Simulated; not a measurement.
**RbCl: one input, then a changed one**

The cell comes from COD entry 1011313, which wasn't checked; take it as a given geometry.

First run: DFT, PBE, all-electron LAPW, scalar-relativistic.

Command: `dft run input.yaml --threads 1 --pin off --max-ram 2048MiB --backend cpu --events-out ev --progress --plain --runs-dir out` The run took 5.4 s on 1 thread of Arm Neoverse V2 (shared host), peak memory 0.27 GiB.

```yaml
crystal:
  lattice:
    - [3.742, 0.0, 0.0]
    - [0.0, 3.742, 0.0]
    - [0.0, 0.0, 3.742]
  atoms:
    - { symbol: Rb, position: [0.0, 0.0, 0.0] }
    - { symbol: Cl, position: [0.5, 0.5, 0.5] }
kpoints:
  mp_grid: { grid: [7, 7, 7] }
scf:
  occupations: { method: fermi_dirac, width: 0.02 }
hamiltonian:
  xc: pbe
  pseudopotentials: { kind: all_electron, lapw: { basis_error: 0.00025 } }
output:
  forces: true
  stress: true
  eigenvalues: true
basis:
  ecutwfc: 180
```

Result: converged; pressure 5.46 GPa; gap on the k mesh 5.78 eV (the mesh can miss the band edges); 8 SCF iterations.

The input is then changed:

```diff
@@ -7,8 +7,10 @@
     - { symbol: Rb, position: [0.0, 0.0, 0.0] }
     - { symbol: Cl, position: [0.5, 0.5, 0.5] }
+  symmetry: { detect: false }
 kpoints:
-  mp_grid: { grid: [7, 7, 7] }
+  mp_grid: { grid: [5, 5, 5] }
 scf:
   occupations: { method: fermi_dirac, width: 0.02 }
+  mixing: { algorithm: broyden, beta: 0.9, ndim: 16 }
 hamiltonian:
   xc: pbe
```

(1) What does the second run give?

Results:

(1) It converged; pressure 5.47 GPa; gap on the k mesh 5.80 eV (the mesh can miss the band edges); 7 SCF iterations.
